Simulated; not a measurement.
# AlN: one crystal by all-electron and frozen-core methods

Aim: solve AlN at one geometry with full-potential LAPW, PAW with frozen cores and all-electron PAW on datasets made for the crystal, and see where they agree.

Method: DFT PBE, scalar-relativistic.

**Experimental background.**

From “Structural and optical properties of self-assembled AlN nanowires grown on SiO2/Si substrates by molecular beam epitaxy”, 2024, arxiv:2402.00216, for a bulk crystal of AlN at 0 K: band gap 6.0343 eV (an exciton energy, a little under the gap).

How close the calculation comes is told below.

## 1. The starting structure

The structure is hexagonal, space group P6_3mc (No. 186). Conventional cell: a = 3.111 Å, b = 3.111 Å, c = 4.978 Å, α = 90.00°, β = 90.00°, γ = 120.00°. Around Al (site symmetry 3m) lie 4 N at 1.89 to 1.92 Å. N (site symmetry 3m) is surrounded by 4 Al at 1.89 to 1.92 Å.

As a file:

```cif
data_structure
_symmetry_space_group_name_H-M 'P6_3mc'
_symmetry_Int_Tables_number 186
_cell_length_a 3.1110
_cell_length_b 3.1110
_cell_length_c 4.9780
_cell_angle_alpha 90.000
_cell_angle_beta 90.000
_cell_angle_gamma 120.000
_cell_volume 41.72
loop_
_atom_site_label
_atom_site_type_symbol
_atom_site_symmetry_multiplicity
_atom_site_Wyckoff_symbol
_atom_site_fract_x
_atom_site_fract_y
_atom_site_fract_z
_atom_site_occupancy
Al1 Al 2 b 0.33333 0.66667 0.00000 1
N1 N 2 b 0.33333 0.66667 0.38500 1
```

The file gives the conventional cell by its symmetry; the runs use the cell typed in the input.

Structure: COD 9008860, as refined from experiment and not relaxed.

Atoms are numbered in the order of the input: Al1, Al2, N3, N4.

## 2. Full-potential LAPW

input.yaml reads:

```yaml
crystal:
  lattice:
    - [3.1110021516, 0.0, 0.0]
    - [-1.5555010758, 2.6942068945, 0.0]
    - [0.0, 0.0, 4.978]
  atoms:
    - { symbol: Al, position: [0.3333333333, 0.6666666667, 0.0] }
    - { symbol: Al, position: [0.6666666667, 0.3333333333, 0.5] }
    - { symbol: "N", position: [0.3333333333, 0.6666666667, 0.385] }
    - { symbol: "N", position: [0.6666666667, 0.3333333333, 0.885] }
kpoints:
  mp_grid: { grid: [11, 11, 6] }
  band_path:
    path:
      - [0.0, 0.0, 0.0]
      - [0.5, 0.0, 0.0]
      - [0.3333333333, 0.3333333333, 0.0]
      - [0.0, 0.0, 0.0]
      - [0.0, 0.0, 0.5]
      - [0.5, 0.0, 0.5]
      - [0.3333333333, 0.3333333333, 0.5]
      - [0.0, 0.0, 0.5]
      - [0.5, 0.0, 0.5]
    npoints: 8
scf:
  occupations: { method: fermi_dirac, width: 0.02 }
hamiltonian:
  xc: pbe
  pseudopotentials: { kind: all_electron, lapw: { basis_error: 0.001 } }
output:
  forces: true
  stress: true
  eigenvalues: true
  fatbands: true
  populations: true
  dos: { projected: true, de: 0.2, e_range: [-14, 8] }
```

The run is started by

```console
$ dft run input.yaml --threads 1 --pin off --max-ram 3072MiB --backend cpu --events-out ev --progress --plain --runs-dir out
```

Output, cut to the lines that bear on the results:

```text
Al: projections on atomic orbitals take those of the free atom 1s2 2s2 2p6 3s2 3p1, of charge +0.00 (hamiltonian.pseudopotentials.projection_atoms)
N: projections on atomic orbitals take those of the free atom 1s2 2s2 2p3, of charge +0.00 (hamiltonian.pseudopotentials.projection_atoms)
LAPW: plane waves up to 9.994 Å⁻¹, error target 1.0e-3 eV per atom; small_component_spin mean_spin; N in spheres of 0.904 Å, 7 of its electrons in bands, Dirac shells []; Al in spheres of 0.981 Å, 11 of its electrons in bands, Dirac shells []
[...]
Pseudopotentials: kind: all_electron
Pseudopotential: Al, LAPW, valence charge 11, Koelling and Harmon's equation, gaussian nucleus
Pseudopotential: N, LAPW, valence charge 7, Koelling and Harmon's equation, gaussian nucleus
Functional definition: PBE
[...]
Crystal: 4 atoms, lattice volume = 41.724 Å³
Basis set: ecut = 380.5236335081262 eV, 699 PW (Γ), exchange–correlation at level 2
Bands: 22, of which v1, the nominal top of the filled ones, is band 18 counted from 1 (17 counted from 0)
Symmetry: 12 space group operations
Space group: P63mc (ITA 186), of the structure as read, at distance tolerance 3.5e-5 Å
k-points: 64 of 726 (time reversal used)
[...]
SCF iter   1: F=—  HF=-16205.564370 eV  |F-HF|=—  |Δ(HF+E_count)|=         —  Δρ=1.50e-1  dr2=1.12e1  ethr=3.12e-2  ⟨swp⟩=2.0  Hψ=9650  notcnv=0
[...]
the basis was enlarged: its passes take 702.5 KiB over the memory plan, 1 of 1 planned eigensolver slots
[...]
SCF iter   8: F=-16200.804622 eV  HF=-16200.804622 eV  |F-HF|=4.24e-9  |Δ(HF+E_count)|=   2.69e-7  Δρ=7.88e-6  dr2=2.43e-8  ethr=1.31e-9  ⟨swp⟩=3.0  Hψ=4491  notcnv=0
[...]
NSCF: frozen V_eff on 65 k-points
SCF converged after 8 iterations
Free energy (F): -16200.804622 eV
[...]
E sigma→0 (E₀):  -16200.804622 eV
Fermi energy:    10.834451 eV
[...]
--- Forces (eV/Å), atoms counted from 1 ---
  atom   1  Al     0.00000000    -0.00000000     0.18121572
  atom   2  Al    -0.00000000     0.00000000     0.18121572
  atom   3  N     -0.00000000    -0.00000000    -0.18123842
  atom   4  N     -0.00000000     0.00000000    -0.18123842
[...]
--- Stress (GPa, compression-positive) ---
        4.566796       0.000000       0.000000
        0.000000       4.566796       0.000000
        0.000000       0.000000       2.720510
  P = ⅓ Tr σ = 3.9514 GPa (39.514 kbar)
--- Band table (eV; the first three rows and the last of 64) ---
  k-point 0: bands = ["-364.9607", "-364.9607", "-91.8987", "-91.8977", "-53.3797", "-53.3688", "-53.3561", "-53.3561", "-53.3542", "-53.3542", "-6.5015", "-4.3486", "2.7164", "7.8032", "7.8032", "8.4558", "8.4558", "8.7494", "12.9107", "15.3654", "19.3541", "19.8373"]
[...]
--- Löwdin populations: 4 sites ---
  site symbol       q [e]
     0     Al     11.9457
     1     Al     11.9457
     2      N      7.9891
     3      N      7.9891
  spilling = 0.003262 (of n_electrons = 40.000000)
```

Run time: 31 s. Hardware: 1 thread, shared host.

In short: pressure 3.95 GPa; gap 4.16 eV, direct at Γ; largest force 0.181 eV/Å.

At the corners of the path (eV, zero at the valence-band top):

```
point  band 15  band 16  band 17  band 18  band 19  band 20  band 21
    Γ    -0.95    -0.29    -0.29     0.00     4.16     6.62    10.60
    M    -3.38    -2.17    -1.80    -0.77     5.77     5.79     8.13
    K    -3.85    -2.53    -2.41    -2.41     5.04     8.30     9.60
    Γ    -0.95    -0.29    -0.29     0.00     4.16     6.62    10.60
    A    -0.63    -0.63    -0.63    -0.63     6.44     6.44    10.28
    L    -1.54    -1.54    -1.39    -1.39     5.27     5.27     9.18
    H    -3.93    -3.93    -0.82    -0.82     7.39     7.39     7.74
    A    -0.63    -0.63    -0.63    -0.63     6.44     6.44    10.28
    L    -1.54    -1.54    -1.39    -1.39     5.27     5.27     9.18
```

States per cell, counted by energy window (eV from the valence-band top, on a grid of 0.20 eV):

```
from  to  total  N 2p  Al 3p  Al 3s  N 2s
  -7  -6   0.00  0.00   0.00   0.00  0.00
  -6  -5   1.17  0.71   0.22   0.20  0.03
  -5  -4   2.07  1.32   0.32   0.32  0.10
  -4  -3   1.37  0.93   0.24   0.12  0.06
  -3  -2   2.01  1.51   0.33   0.10  0.04
  -2  -1   3.25  2.71   0.41   0.07  0.03
  -1   0   2.12  1.92   0.15   0.01  0.00
   0   1   0.00  0.00   0.00   0.00  0.00
   1   2   0.00  0.00   0.00   0.00  0.00
   2   3   0.00  0.00   0.00   0.00  0.00
   3   4   0.00  0.00   0.00   0.00  0.00
   4   5   0.03  0.00   0.00   0.01  0.01
   5   6   1.12  0.12   0.59   0.06  0.18
   6   7   1.90  0.27   0.96   0.10  0.31
   7   8   0.93  0.16   0.42   0.09  0.12
```

## 3. PAW with frozen cores

input.yaml: that of step 2 with these lines changed.

```diff
@@ -28,3 +28,3 @@
   xc: pbe
-  pseudopotentials: { kind: all_electron, lapw: { basis_error: 0.001 } }
+  pseudopotentials: { kind: paw }
 output:
@@ -33,4 +33,5 @@
   eigenvalues: true
-  fatbands: true
+  efg: { contact_densities: true }
   populations: true
+  bader: true
   dos: { projected: true, de: 0.2, e_range: [-14, 8] }
```

The run is started by

```console
$ dft run input.yaml --threads 1 --pin off --max-ram 3072MiB --backend cpu --events-out ev --progress --plain --runs-dir out
```

Output:

```text
Engine: dft
Pseudopotentials: kind: paw
Pseudopotential: Al, paw, valence charge 3, recommended cutoff 420 eV (normal)
Pseudopotential: N, paw, valence charge 5, recommended cutoff 420 eV (normal)
[... 1 set-up line as earlier in the session ...]
  parameter kappa = 0.804
  parameter beta = 0.06672455060314922
  exchange = pbe_x(kappa = kappa, mu = beta*pi^2/3)
  correlation = pbe_c(beta = beta)
Crystal: 4 atoms, lattice volume = 41.724 Å³
Basis set: ecut = 420 eV, 809 PW (Γ), exchange–correlation on 48×48×72 points (8 copies of the dense FFT grid, shifted against one another)
Bands: 12, of which v1, the nominal top of the filled ones, is band 8 counted from 1 (7 counted from 0)
[... 2 set-up lines as earlier in the session ...]
k-points: 64 of 726 (time reversal used)
Non-local potential: Al, projectors of the file, l = 0: 2, l = 1: 2, l = 2: 1
Non-local potential: N, projectors of the file, l = 0: 2, l = 1: 2, l = 2: 1
PAW form: soft (Blöchl's): semilocal exchange-correlation on the pseudo side does not see the compensation charge
PAW one-centre angular grid: Al, 110 points (default); XC on 64 Gauss nodes
PAW one-centre angular grid: N, 110 points (default); XC on 64 Gauss nodes
Initial density: superposition of atomic densities (neutral atoms: chi_scale 0, normalization atom), corrected by the library's trained network
Initial wavefunctions: pseudopotential atomic-orbital guess
Functional: x = pbe(κ = 0.804, μ = 0.2195149727645171), c = pbe(β = 0.06672455060314922)
SCF iter   1: F=—  HF=-1848.494236 eV  |F-HF|=—  |Δ(HF+E_count)|=         —  Δρ=8.47e-4  dr2=1.49e-4  ethr=1.77e-3  ⟨swp⟩=6.2  Hψ=5217  notcnv=0
preconditioner: auto → none  [insulator: Δε(μ)=4.150 eV  Ē_g=13.145 eV  σ=0.020 eV  W_gap=1.00  n_scr=2 (ndim 8)  ℏωp=23.0 eV  f_vac=0.000  D(μ)=0.00/eV (n_scr^D=0)  ε∞_Penn≈4.1]
SCF iter   2: F=—  HF=-1848.494526 eV  |F-HF|=—  |Δ(HF+E_count)|=   2.90e-4  Δρ=4.05e-4  dr2=2.13e-5  ethr=9.31e-7  ⟨swp⟩=2.3  Hψ=1840  notcnv=0
SCF iter   3: F=—  HF=-1848.494448 eV  |F-HF|=—  |Δ(HF+E_count)|=   7.84e-5  Δρ=7.62e-5  dr2=1.06e-6  ethr=1.33e-7  ⟨swp⟩=2.5  Hψ=1300  notcnv=0
iter 4 did not close the SCF: its close was put off for the readings that it lacked (scf_convergence_deferred on its scf_iter line)
SCF iter   4: F=-1848.494451 eV  HF=-1848.494451 eV  |F-HF|=1.15e-8  |Δ(HF+E_count)|=   2.65e-6  Δρ=9.36e-6  dr2=1.67e-8  ethr=6.61e-9  ⟨swp⟩=2.0  Hψ=1254  notcnv=0
iter 5 did not close the SCF: its close was put off for the readings that it lacked (scf_convergence_deferred on its scf_iter line)
SCF iter   5: F=-1848.494451 eV  HF=-1848.494451 eV  |F-HF|=4.06e-10  |Δ(HF+E_count)|=   1.38e-8  Δρ=1.95e-6  dr2=7.06e-10  ethr=1.04e-10  ⟨swp⟩=2.5  Hψ=1267  notcnv=0
SCF iter   6: F=-1848.494451 eV  HF=-1848.494451 eV  |F-HF|=6.14e-12  |Δ(HF+E_count)|=  1.78e-10  Δρ=2.75e-7  dr2=1.30e-11  ethr=4.41e-12  ⟨swp⟩=1.1  Hψ=2246  notcnv=0
SCF 1 converged in 6 iterations: F = -1848.494451 eV  dr2 = 1.30e-11
NSCF: frozen V_eff on 65 k-points
SCF converged after 6 iterations
Free energy (F): -1848.494451 eV
Harris-Foulkes:  -1848.494451 eV  (|F-HF|=6.14e-12)
Internal energy: -1848.494451 eV  (E = F + TS)
E sigma→0 (E₀):  -1848.494451 eV
Fermi energy:    9.301009 eV
--- Per-component energies (eV) ---
  E_band       = 30.635689
  E_kinetic    = 319.112027
  E_local      = -447.910520  (includes V_loc(G=0)·N_el)
  E_nonlocal   = 110.866978
  E_hartree    = 155.587137
  E_xc         = -203.773384
  E_vxc        = -216.057435  (∫ρ·V_xc dr)
  E_paw        = -1190.342195  (= ΣΔE_a)
  E_vpaw       = -46.549806  (= ΣTr[D̂ρ^β])
  E_aug_tail   = 0.000194  (compensation charges beyond the density's cutoff)
  E_ewald      = -592.034687
  E_smearing   = -0.000000  (= −TS)
  E_closure    = -0.000000  (closes the sum)
  Σ components = -1848.494451   (vs F -1848.494451, Δ=0.00e0)
--- Forces (eV/Å), atoms counted from 1 ---
  atom   1  Al     0.00000000    -0.00000000     0.18015258
  atom   2  Al     0.00000000     0.00000000     0.18015258
  atom   3  N      0.00000000     0.00000000    -0.18017345
  atom   4  N      0.00000000    -0.00000000    -0.18017345
  max |Σ_I F_I| component: 4.17e-5 eV/Å
--- Stress (GPa, compression-positive) ---
        4.668642       0.000000       0.000000
        0.000000       4.668642       0.000000
        0.000000       0.000000       2.804682
  P = ⅓ Tr σ = 4.0473 GPa (40.473 kbar)
--- PAW observables at the nuclei: V_zz in 10²¹ V/m², potentials from the cell's mean, atoms counted from 1 ---
  atom   1  Al V_zz =    +0.836698   η = 0.0000   by run symmetry: allowed
            electrostatic potential = -1231.329440 V   contact ρ = 10081.559246 e/Å³
  atom   2  Al V_zz =    +0.836698   η = 0.0000   by run symmetry: allowed
            electrostatic potential = -1231.329440 V   contact ρ = 10081.559246 e/Å³
  atom   3  N  V_zz =    +0.034086   η = 0.0000   by run symmetry: allowed
            electrostatic potential = -516.705204 V   contact ρ = 1412.638117 e/Å³
  atom   4  N  V_zz =    +0.034086   η = 0.0000   by run symmetry: allowed
            electrostatic potential = -516.705204 V   contact ρ = 1412.638117 e/Å³
--- Band table (eV; the first three rows and the last of 64) ---
  k-point 0: bands = ["-8.0183", "-5.8733", "1.1961", "6.2752", "6.2752", "6.9252", "6.9252", "7.2197", "11.3736", "13.8413", "17.8240", "18.3177"]
  k-point 1: bands = ["-7.9120", "-6.0801", "1.5670", "6.3166", "6.3166", "6.6083", "6.8790", "6.8790", "11.8767", "13.9096", "17.6441", "18.2865"]
  k-point 2: bands = ["-7.6038", "-6.5728", "2.5411", "5.3072", "6.4305", "6.4305", "6.7552", "6.7552", "12.8412", "13.9745", "17.3530", "18.3261"]
  k-point 63: bands = ["-5.4976", "-5.4976", "2.2187", "2.2187", "3.5011", "3.5011", "6.3784", "6.3784", "14.2295", "14.2295", "15.3915", "15.3915"]
--- Löwdin populations: 4 sites ---
  site symbol       q [e]
     0     Al      1.9008
     1     Al      1.9008
     2      N      6.0351
     3      N      6.0351
  spilling = 0.008012 (of n_electrons = 16.000000)
--- Bader charges: 4 sites ---
  site symbol  charge [e]  shift [e]
     0     Al      2.4369     0.0012
     1     Al      2.4369     0.0012
     2      N     -2.4369     0.0012
     3      N     -2.4369     0.0012
  estimated error of the sums over rays = 5.9e-4 e
```

It took 43 s on 1 thread, shared host.

In short: pressure 4.05 GPa; gap 4.15 eV, direct at Γ; largest force 0.180 eV/Å; Vzz Al1 0.84 (η = 0.00), N3 0.03 (η = 0.00) (10²¹ V/m²).

| atom | Bader charge (e) | basin volume (Å³) |
| --- | --- | --- |
| Al1 | +2.44 | 3.94 |
| N3 | -2.44 | 16.92 |

## 4. All-electron PAW on datasets made for the crystal

input.yaml: that of step 3 with these lines changed.

```diff
@@ -28,3 +28,3 @@
   xc: pbe
-  pseudopotentials: { kind: paw }
+  pseudopotentials: { kind: all_electron, datasets: crystal }
 output:
@@ -34,4 +34 @@
   efg: { contact_densities: true }
-  populations: true
-  bader: true
-  dos: { projected: true, de: 0.2, e_range: [-14, 8] }
```

The run is started by

```console
$ dft run input.yaml --threads 1 --pin off --max-ram 3072MiB --backend cpu --events-out ev --progress --plain --runs-dir out
```

Output, cut to the lines that bear on the results:

```text
[...]
[... 1 set-up line as earlier in the session ...]
Pseudopotential: Al, paw, valence charge 11, recommended cutoff 360 eV (normal), Koelling and Harmon's equation, gaussian nucleus
Pseudopotential: N, paw, valence charge 5, recommended cutoff 360 eV (normal), Koelling and Harmon's equation, gaussian nucleus
[... 1 set-up line as earlier in the session ...]
[...]
Crystal: 4 atoms, lattice volume = 41.724 Å³
Basis set: ecut = 360 eV, 639 PW (Γ), exchange–correlation on 48×48×72 points (8 copies of the dense FFT grid, shifted against one another)
Bands: 12, of which v1, the nominal top of the filled ones, is band 8 counted from 1 (7 counted from 0)
[... 2 set-up lines as earlier in the session ...]
k-points: 64 of 726 (time reversal used)
[...]
        0.000000       0.000000       2.717568
  P = ⅓ Tr σ = 3.9483 GPa (39.483 kbar)
  It holds what live shells' own plane waves past their cutoff add
--- PAW observables at the nuclei: V_zz in 10²¹ V/m², potentials from the cell's mean, atoms counted from 1 ---
  atom   1  Al V_zz =    +0.844275   η = 0.0000   by run symmetry: allowed
            electrostatic potential = -1231.086749 V   contact ρ = 10087.640481 e/Å³
  atom   2  Al V_zz =    +0.844275   η = 0.0000   by run symmetry: allowed
            electrostatic potential = -1231.086749 V   contact ρ = 10087.640481 e/Å³
  atom   3  N  V_zz =    +0.041066   η = 0.0000   by run symmetry: allowed
            electrostatic potential = -516.740072 V   contact ρ = 1412.886240 e/Å³
  atom   4  N  V_zz =    +0.041066   η = 0.0000   by run symmetry: allowed
            electrostatic potential = -516.740072 V   contact ρ = 1412.886240 e/Å³
--- Band table (eV; the first three rows and the last of 64) ---
  k-point 0: bands = ["-6.5015", "-4.3487", "2.7163", "7.8031", "7.8031", "8.4557", "8.4557", "8.7494", "12.9107", "15.3653"]
[...]
```

Run time: 18 s. Hardware: 1 thread, shared host.

In short: pressure 3.95 GPa; gap 4.16 eV, direct at Γ; largest force 0.181 eV/Å; Vzz Al1 0.84 (η = 0.00), N3 0.04 (η = 0.00) (10²¹ V/m²).

| atom | contact density (e/Å³) |
| --- | --- |
| Al1 | 10087.64 |
| N3 | 1412.886 |

## 5. Side by side

Highest filled and lowest empty level at the labelled points (eV from each run's valence-band top):

| point | LAPW top | LAPW bottom | PAW top | PAW bottom | crystal datasets top | crystal datasets bottom |
| --- | --- | --- | --- | --- | --- | --- |
| Γ | 0.00 | 4.16 | 0.00 | 4.15 | 0.00 | 4.16 |
| M | -0.77 | 5.77 | -0.77 | 5.78 | -0.77 | 5.77 |
| K | -2.41 | 5.04 | -2.41 | 5.05 | -2.41 | 5.04 |
| Γ | 0.00 | 4.16 | 0.00 | 4.15 | 0.00 | 4.16 |
| A | -0.63 | 6.44 | -0.63 | 6.44 | -0.63 | 6.44 |
| L | -1.39 | 5.27 | -1.39 | 5.28 | -1.39 | 5.27 |
| H | -0.82 | 7.39 | -0.82 | 7.39 | -0.82 | 7.39 |
| A | -0.63 | 6.44 | -0.63 | 6.44 | -0.63 | 6.44 |
| L | -1.39 | 5.27 | -1.39 | 5.28 | -1.39 | 5.27 |

| method | pressure (GPa) | gap (eV) | largest force (eV/Å) | Vzz Al1 (10²¹ V/m²) | Vzz N3 (10²¹ V/m²) | SCF cycles, all passes |
| --- | --- | --- | --- | --- | --- | --- |
| LAPW | 3.95 | 4.16 | 0.181 | – | – | 8 |
| PAW | 4.05 | 4.15 | 0.180 | 0.84 | 0.03 | 6 |
| crystal datasets | 3.95 | 4.16 | 0.181 | 0.84 | 0.04 | 8 |

## 6. Outcome

```
           quantity                                               value
           pressure      LAPW 3.95, PAW 4.05, crystal datasets 3.95 GPa
         gap (LAPW)                                4.16 eV, direct at Γ
      largest force  LAPW 0.181, PAW 0.180, crystal datasets 0.181 eV/Å
Bader charges (PAW)                               Al1 +2.44, N3 -2.44 e
```

The pressure of 4.0 GPa pushes the cell to expand, with the atoms held in place. A gap opens: 4.16 eV, direct at Γ. It is the Kohn-Sham gap of a semilocal functional, which mostly lies below the gap found in experiment. A measured gap of AlN is 6.0343 eV (an exciton energy, a little under the gap; 0 K; quoted in “Structural and optical properties of self-assembled AlN nanowires grown on SiO2/Si substrates by molecular beam epitaxy”, 2024, arxiv:2402.00216); the calculated 4.16 eV misses it by -31.0 %. 2 values of this kind are on record (6.034 to 6.0343 eV); this one was drawn at random. Semilocal functionals fall short of gaps. The calculation has no temperature and no excitons. The top eV of the valence band is mostly N 2p (92 % of the projected weight). The projection holds only the free atom's occupied shells (Al 3s, Al 3p, N 2s, N 2p in this range). The field gradient at Al1, the largest by crystal datasets, is 0.84 by PAW and 0.84 by crystal datasets (10²¹ V/m²), within 5 %. In pressure, PAW differs from LAPW by +0.10 GPa and less than 0.01 eV in the gap. The forces differ by at most 1 meV/Å in a component, on a largest force of 0.181 eV/Å.
